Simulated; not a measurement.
## Energy ranking of SrTiS3 structures

Theory: DFT PBE, scalar-relativistic, plane waves, PAW. Settings: cutoff 420 eV, Γ-centred meshes no coarser than 0.19 Å⁻¹ for metals and 0.3 Å⁻¹ for insulators (2π included), Gaussian smearing.

Temperature and zero-point effects are left out. Only the structures computed here compete, so a lower one can exist. For metals, differences of a few meV/atom aren't resolved. No run is spin-polarised.

| # | started from | space group | atoms | V (Å³/atom) | ΔE (meV/atom) | gap on mesh (eV) |
| --- | --- | --- | --- | --- | --- | --- |
| 1 | database cell | P6_3/mmc (No. 194) | 10 | 22.0 | 0 | 0.00 |
| 2 | cubic perovskite type | Pm-3m (No. 221) | 5 | 21.8 | 41 | 0.00 |

The lowest structure: Space group P6_3/mmc (No. 194), hexagonal, a = 6.621 Å, c = 5.788 Å. Sr has 12 S at 3.31–3.45 Å (next Ti at 4.09 Å); around Ti lie 6 S at 2.43 Å and 2 Ti at 2.89 Å; S has 2 Ti at 2.43 Å. Its energy against the elements is -1.57 eV/atom. Energies over the elements count from the lowest elemental structures computed at the same level, with no empirical corrections.

```xyz
10
Lattice="6.6205 0.0000 0.0000 -3.3102 5.7335 0.0000 0.0000 0.0000 5.7884" Properties=species:S:1:pos:R:3 pbc="T T T"
Sr    3.3103    1.9112    1.4471
Sr    0.0000    3.8223    4.3413
Ti    0.0000    0.0000    0.0000
Ti    0.0000    0.0000    2.8942
S     3.3103    3.7862    4.3413
S     1.6864    0.9737    4.3413
S     4.9341    0.9737    4.3413
S     0.0000    1.9473    1.4471
S     1.6238    4.7599    1.4471
S    -1.6238    4.7599    1.4471
```

The second: Space group Pm-3m (No. 221), cubic, a = 4.778 Å. Sr has 12 S at 3.38 Å; around Ti lie 6 S at 2.39 Å; around S lie 2 Ti at 2.39 Å.

Timing: 8 of the runs behind this took 2.9 s to 1.8 min of wall time each (median 24 s), on 1 to 10 threads of Arm Neoverse V1 or Intel Xeon Platinum 8259CL (Skylake/Cascade Lake), where recorded. Some hosts were shared, so the times are rough. The program was a development build.
